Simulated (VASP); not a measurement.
The system is SbAs.

```
CELL_PARAMETERS angstrom
2.03271 1.17359 3.71659
-2.03271 1.17359 3.71659
0.00000 -2.34718 3.71659
ATOMIC_POSITIONS crystal
Sb 0.77090 0.77090 0.77090
As 0.22910 0.22910 0.22910
```

The cell is a database's computed one.

```yaml
Program: VASP 6.6.1
Task: relaxation of cell and atoms
Functional: LDA
Potentials_or_basis: VASP PAW LDA potentials, release 64 (Sb, As)
Cutoff: 600 eV
k_mesh: 8 × 8 × 8
Occupations: fermi-dirac, width 0.05 eV
Spin: no spin polarisation
```

At the start: pressure -2.8 GPa; volume 26.60 Å³/atom.

Question: Where does the relaxation end?

Answer: Over 10 steps the energy falls by 24.9 meV/atom and the volume is 24.58 Å³/atom (-7.6 %); space group R3m (No. 160, to 0.05 Å).

The path:
| step | energy change (eV) | largest force (eV/Å) | pressure (GPa) | volume (Å³) |
| --- | --- | --- | --- | --- |
| 1 | 0.0000 | 0.0634 | -2.78 | 53.20 |
| 2 | -0.0193 | 0.4722 | 1.55 | 49.73 |
| 3 | -0.0232 | 0.3499 | 0.20 | 50.69 |
| 4 | -0.0358 | 0.2260 | 0.21 | 50.09 |
| 5 | -0.0470 | 0.0538 | 0.73 | 48.41 |
| 6 | -0.0477 | 0.0056 | 0.58 | 48.74 |
| 7 | -0.0483 | 0.0889 | -0.75 | 49.56 |
| 8 | -0.0491 | 0.0563 | -0.20 | 49.21 |
| 9 | -0.0498 | 0.0065 | -0.08 | 49.16 |
| 10 | -0.0499 | 0.0034 | -0.06 | 49.15 |

Final structure:
```cif
data_structure
_symmetry_space_group_name_H-M 'P 1'
_symmetry_Int_Tables_number 1
_cell_length_a 4.1861
_cell_length_b 4.1861
_cell_length_c 4.1861
_cell_angle_alpha 57.719
_cell_angle_beta 57.719
_cell_angle_gamma 57.719
_cell_volume 49.15
loop_
_atom_site_label
_atom_site_type_symbol
_atom_site_fract_x
_atom_site_fract_y
_atom_site_fract_z
_atom_site_occupancy
Sb1 Sb 0.76603 0.76603 0.76603 1
As1 As 0.23397 0.23397 0.23397 1
```

The LDA cell relaxation behind this (2 atoms in its input) needed 2.3 min of wall time on one MPI rank of Intel Xeon Platinum 8375C (Ice Lake). Launch command: `mpirun -np 1 vasp_std > vasp.out`. The host was shared with other jobs.
